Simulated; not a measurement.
**CaS (Oldhamite): the effect of functional**

The system is CaS (Oldhamite).

```
Ca S
1.0
     0.00000    2.82392    2.82392
     2.82392    0.00000    2.82392
     2.82392    2.82392    0.00000
Ca S
1 1
Direct
  0.00000 0.00000 0.00000
  0.50000 0.50000 0.50000
```

The cell isn't the ideal one: volume scaled by 0.98.

Alike in all runs:

| Quantity | Value |
| --- | --- |
| Program | unnamed code |
| Task | single point |
| Potentials or basis | all-electron LAPW, scalar-relativistic |
| Cutoff | 169 eV (chosen from the basis error) |
| Basis error allowed | 0.001 eV/atom |
| k mesh | 8 × 8 × 8 |
| Occupations | fermi-dirac, width 0.05 eV |
| Spin | no spin polarisation |

```tsv
functional	gap on the mesh (eV)	pressure (GPa)
LDA	2.09	-2.8
PBEsol	?	?
r2SCAN	2.74	1.6
```

Task: What does the run with functional PBEsol give?

Result: gap on the mesh 2.18 eV; pressure -0.5 GPa.

A k mesh can miss the band edges.

Wall time of the runs with 2 atoms in the input: PBEsol single point, 4.2 s; LDA single point, 5 s; r2SCAN single point, 6.6 s. They ran on one thread of AMD EPYC 7R43 (Zen 3). Each time covers all that its run computed. The hosts were shared, and the program was a development build.
